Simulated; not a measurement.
Runs of the program on TiO. The structure is hexagonal, space group P-6m2 (No. 187). Conventional cell: a = 3.031 Å, b = 3.031 Å, c = 3.238 Å, α = 90.00°, β = 90.00°, γ = 120.00°. Ti (site symmetry -6m2) has 6 O at 2.38 Å as nearest neighbours. O (site symmetry -6m2) is surrounded by 6 Ti at 2.38 Å.

```tsv
task	level	cell	cutoff (eV)	gap on the mesh (eV)	pressure (GPa)	relaxed volume (Å³/atom)
relaxation of cell and atoms	HSEsol	relaxed	420	none	0.0	9.22
relaxation of cell and atoms	HF	relaxed	420	(a)	0.0	11.37
single point	r2SCANh	as given	500	0.58	-41.6	-
single point	r2SCAN0	as given	500	1.31	-44.6	-
```

Alike in all rows: potentials or basis built-in PAW; no spin polarisation; k mesh 5 × 5 × 4; smearing fermi-dirac 0.05 eV; the mesh is coarse, so values aren't converged.

Task: Fill in the values left out.

Result: (a) 7.09.

Caveats: all runs use coarse meshes; the PAW data sets come from PBE, with cores solved anew for the run's functional, which leaves a small shift of forces and pressure; odd divisions of the mesh miss points on the zone boundary, where band edges often lie, so the gap on the mesh can be too wide (some runs); the plane-wave basis is chosen anew once the cell has moved, so the energies of steps on either side of that aren't comparable (some runs); the pressure on the cell as given is tens of GPa (some runs); the thresholds are loose for stress (some runs); the volume moved by over 15 % (some runs); the volume moved by -28 % from the deposited cell, more than functionals usually miss (some runs).

A k mesh can miss the band edges.

A gap of «none» marks a metal or a gap under the smearing width.

Wall time of the runs with 2 atoms in the input: r2SCANh single point, 13 s; r2SCAN0 single point, 18 s; HF cell relaxation, 82 s; HSEsol cell relaxation, 94 s. They ran on one NVIDIA H100 GPU, with 2 threads of AMD EPYC 7R13 (Zen 3). This isn't a like-for-like benchmark. The hosts were shared, and the program was a development build.
